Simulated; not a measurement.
**Random displacements in GaSb**

Method: DFT LDA, scalar-relativistic, plane waves, PAW. The runs took a 350 eV cutoff, a Γ-centred 4×4×4 mesh and Gaussian smearing (0.15 eV). The mesh is coarse. The cutoff lies under the one recommended for these potentials. No spin polarisation. Energies are free energies at this smearing, counted from the undisturbed cell; pressure is positive in compression.

Zero of the scan (as given, not relaxed at this level):

```yaml
crystal:
  lattice:
    - [6.11800, 0.00000, 0.00000]
    - [0.00000, -6.11800, 0.00000]
    - [0.00000, 0.00000, -6.11800]
  atoms:
    - { symbol: Ga, position: [0.00000, 0.50000, 0.50000] }
    - { symbol: Ga, position: [0.50000, 0.00000, 0.50000] }
    - { symbol: Ga, position: [0.50000, 0.50000, 0.00000] }
    - { symbol: Ga, position: [0.00000, 0.00000, 0.00000] }
    - { symbol: Sb, position: [0.75000, 0.75000, 0.75000] }
    - { symbol: Sb, position: [0.25000, 0.25000, 0.75000] }
    - { symbol: Sb, position: [0.25000, 0.75000, 0.25000] }
    - { symbol: Sb, position: [0.75000, 0.25000, 0.25000] }
```

The atoms are displaced (Å, in the unstrained cell):

```tsv
atom	ux	uy	uz
Ga1	0.225	0.393	-0.153
Ga2	-0.086	-0.247	-0.016
Ga3	0.236	0.205	0.074
Ga4	0.117	-0.107	-0.011
Sb5	0.210	-0.228	0.460
Sb6	-0.194	0.006	0.348
Sb7	0.029	-0.732	-0.636
Sb8	-0.538	0.711	-0.067
```

The cell is not strained.

Task: What are the energy change, the stress and the forces?

Result: ΔE = 1962.0 meV/atom; stress (xx, yy, zz, yz, xz, xy; compression positive) (25.73, 16.84, 24.62, -7.88, -2.81, -0.92) GPa.
| atom | Fx (eV/Å) | Fy | Fz |
| --- | --- | --- | --- |
| Ga1 | -11.19 | -11.80 | 10.28 |
| Ga2 | 1.56 | -1.00 | -18.34 |
| Ga3 | -0.20 | -0.72 | 0.24 |
| Ga4 | -0.40 | 0.60 | -0.25 |
| Sb5 | 0.90 | 1.37 | -1.10 |
| Sb6 | 9.46 | 8.36 | -12.06 |
| Sb7 | -11.00 | 9.54 | 7.23 |
| Sb8 | 10.89 | -6.36 | 14.00 |

Cost: 1 run of about 0.98 core-minutes, on Intel Xeon Processor @ 2.50GHz (Skylake/Cascade Lake) (shared hosts).